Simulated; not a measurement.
**Barrier of one jump, H in AlGaN2**

Level of theory: DFT PBE, scalar-relativistic, plane waves, PAW. (420 eV cutoff, 3×3×3 k-mesh, Gaussian smearing of 0.02 eV, no spin polarisation)

Host crystal, relaxed:

```
Al Ga N
1.0
     3.16827    0.00000    0.00000
     0.00000    3.16827    0.00000
     0.00000    0.00000    4.46314
Al Ga N
1 1 2
Direct
  0.50000 0.50000 0.50000
  0.00000 0.00000 0.00000
  0.50000 0.00000 0.73827
  0.00000 0.50000 0.26173
```

In a supercell of 16 host sites with charge +1, interstitial H hops to an equivalent place, moving 1.26 Å between the relaxed ends. Climbing-image nudged elastic band at fixed cell with images 0 (start) to 4 (end), the path measured over all atoms, converged to 0.05 eV/Å; the order of the saddle wasn't checked, and the small cell leaves errors of about a tenth of an eV. Zero-point motion and tunnelling, which matter for H, are left out.

Supercell rows in host cell vectors: 1 1 -1; -1 1 1; 1 -1 1. H was set at (0.500, 0.500, 0.000) of the host cell.

At the relaxed start H has 1 N at 1.05 Å.

(1) How high is the barrier, and where does the atom pass?

Results:

(1) 0.88 eV at image 2, where H has 2 N at 1.43 Å, 1 Ga at 1.78 Å.

Cost: 1 run of about 3.6 core-minutes, on Intel Xeon Platinum 8488C (Sapphire Rapids) (shared hosts).